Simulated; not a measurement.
**MoW: what symmetry allows forces and stress to be**

```yaml
crystal:
  lattice:
    - [1.57928, -2.23430, 0.00000]
    - [1.57928, 2.23430, 0.00000]
    - [0.00000, 0.00000, 4.48659]
  atoms:
    - { symbol: Mo, position: [0.00000, 0.00000, 0.00000] }
    - { symbol: W, position: [0.52849, 0.52849, 0.50000] }
```

Theory: DFT PBEsol, scalar-relativistic, plane waves, PAW.

Plane waves to 420 eV, a k mesh through Γ of 14×14×8 on the computed 2-atom cell and Gaussian smearing (0.10 eV); no spin polarisation.

This distorted cell has space group Amm2, with 4 operations.

Question: Without a calculation: in which directions can each atom feel a force?

Answer: A force must be left unchanged by every operation that keeps its atom in place, so it lies in the space that those operations leave fixed. Atoms that the group maps onto each other feel forces of one size.
```
atom site symmetry operations at the site equivalent to atom allowed force (Cartesian)
 Mo1            mm2                       4                   1   along (1.00, 0.00, 0.00)
  W2            mm2                       4                   2   along (1.00, 0.00, 0.00)
```

That leaves 2 independent force components of 6, tied by 1 condition that the forces sum to zero, so 1 remains. A relaxation in this cell that keeps the symmetry moves the atoms in these directions alone.

Question: And the stress tensor?

Answer: It must be invariant under the point group, which leaves 3 independent components: yz, xz, xy vanish.

Question: Do the computed values obey this?

Answer: Yes. Forces (eV/Å):
```
Mo1  0.360  0.000  0.000
W2  -0.360  0.000  0.000
```

Stress (GPa, compression positive, xx yy zz yz xz xy): -5.21 -5.37 -5.68 0.00 0.00 0.00. The program imposes the same operations on density, forces and stress, so this confirms the analysis and is no independent test of the calculation.

Spin–orbit coupling is left out, which can shift energies with elements as heavy as these.

Cost: the PBEsol single point behind this (2 atoms in its input) took 30 s (wall time) on one thread (processor not recorded). Launch command: `dft run input.yaml --threads 1 --pin off --max-ram 1331MiB --backend cpu --events-out ev --progress --plain --runs-dir out`. The program was a development build.
